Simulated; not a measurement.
## Relaxation: ScCuO2

Launch command:

```bash
dft run input.yaml --threads 2 --pin off --max-ram 2560MiB --backend cpu --events-out ev --progress --plain --runs-dir out
```

The input file (plane waves):

```yaml
crystal:
  lattice:
    - [3.24110989, 0.0, 0.0]
    - [-1.62055495, 2.80688511, 0.0]
    - [0.0, 0.0, 11.44209856]
  atoms:
    - { symbol: Cu, position: [0.3333, 0.6667, 0.25] }
    - { symbol: Cu, position: [0.6666, 0.3333, 0.75] }
    - { symbol: Sc, position: [0.0, 0.0, 0.0] }
    - { symbol: Sc, position: [0.0, 0.0, 0.5] }
    - { symbol: O, position: [0.3333, 0.6667, 0.08984] }
    - { symbol: O, position: [0.6666, 0.3333, 0.58984] }
    - { symbol: O, position: [0.3333, 0.6667, 0.41016] }
    - { symbol: O, position: [0.6667, 0.3334, 0.91016] }
  symmetry: { tolerance: 0.0003 }
kpoints:
  mp_grid: { grid: [12, 12, 2], shift: [0, 0, 0] }
magnetization:
  spin_polarized: false
scf:
  occupations: { method: fermi_dirac }
  lower_state_search: "off"
hamiltonian:
  pseudopotentials: { kind: paw }
  xc: r2scan
  hubbard:
    projectors: all-electron-ortho-atomic
    sites: [{ species: Cu, l: d, u_eff: 5.72 }]
basis:
  ecutwfc: 500
  fft_grid_basis: typed
relax:
  max_steps: 60
  cell: { p_target: 0.0 }
  f_tol: 0.03
output:
  forces: true
  stress: true
  eigenvalues: true
  bader: true
  populations: true
  elf: true
  write_potential: true
  volumetric_format: npy
  dos:
    e_range: [-12, 8]
    de: 0.05
    projected: { site_lists: { Cu: [Cu], O: [O], Sc: [Sc] } }
checkpoint:
  read: saved_state
```

Origin of the cell: a database entry, scaled a little.

The smearing width isn't typed, so it takes its default of 0.1 eV.

The saved state is a converged single point of the same cell.

Steps («new basis» is an SCF on plane waves selected anew at the same cell):

| step | ΔF (meV/atom) | max force component (eV/Å) | P (GPa) | volume (Å³) | SCF iterations | step was |
| --- | --- | --- | --- | --- | --- | --- |
| 1 | 0.0 | 0.587 | -1.98 | 104.09 | 7 | accepted |
| 2 | -4.7 | 0.246 | 0.39 | 102.22 | 7 | accepted |
| 3 | -5.4 | 0.013 | 0.23 | 102.30 | 6 | accepted |
| 4 | -5.4 | 0.004 | 0.02 | 102.41 | 4 | accepted |
| 5 | -5.4 | 0.002 | 0.01 | 102.41 | 5 | accepted |
| 6 | -5.3 | 0.001 | 0.01 | 102.41 | 7 | new basis |

Before:

Space group P6_3/mmc (No. 194); the run's cell has a = 3.241 Å, b = 3.241 Å, c = 11.442 Å, α = 90.00°, β = 90.00°, γ = 120.00°. Shortest distances: Cu–O 1.83 Å, O–Sc 2.13 Å, O–O 2.78 Å, Cu–Cu 3.24 Å, Sc–Sc 3.24 Å, Cu–Sc 3.42 Å.

After:

Space group P6_3/mmc (No. 194); the run's cell has a = 3.207 Å, b = 3.207 Å, c = 11.498 Å, α = 90.00°, β = 90.00°, γ = 120.00°. Shortest distances: Cu–O 1.85 Å, O–Sc 2.11 Å, O–O 2.76 Å, Cu–Cu 3.21 Å, Sc–Sc 3.21 Å, Cu–Sc 3.42 Å.

```yaml
crystal:
  lattice:
    - [3.20694, 0.00000, 0.00000]
    - [-1.60347, 2.77729, 0.00000]
    - [0.00000, 0.00000, 11.49785]
  atoms:
    - { symbol: Cu, position: [0.33333, 0.66667, 0.25000] }
    - { symbol: Cu, position: [0.66667, 0.33333, 0.75000] }
    - { symbol: Sc, position: [0.00000, 0.00000, 0.00000] }
    - { symbol: Sc, position: [0.00000, 0.00000, 0.50000] }
    - { symbol: O, position: [0.33333, 0.66667, 0.08873] }
    - { symbol: O, position: [0.66667, 0.33333, 0.58873] }
    - { symbol: O, position: [0.33333, 0.66667, 0.41127] }
    - { symbol: O, position: [0.66667, 0.33333, 0.91127] }
```

* Free energy lowered by: 5.3 meV/atom
* Volume change: -1.62 %
* Final pressure: 0.01 GPa
* Relaxation steps listed: 6

Caveats: the relaxation held the start's symmetry, so the end may be a saddle point.

It ran for 2.3 min on 2 threads of Arm Neoverse V1, with other jobs on the host, peak memory 0.92 GiB, from a saved density.
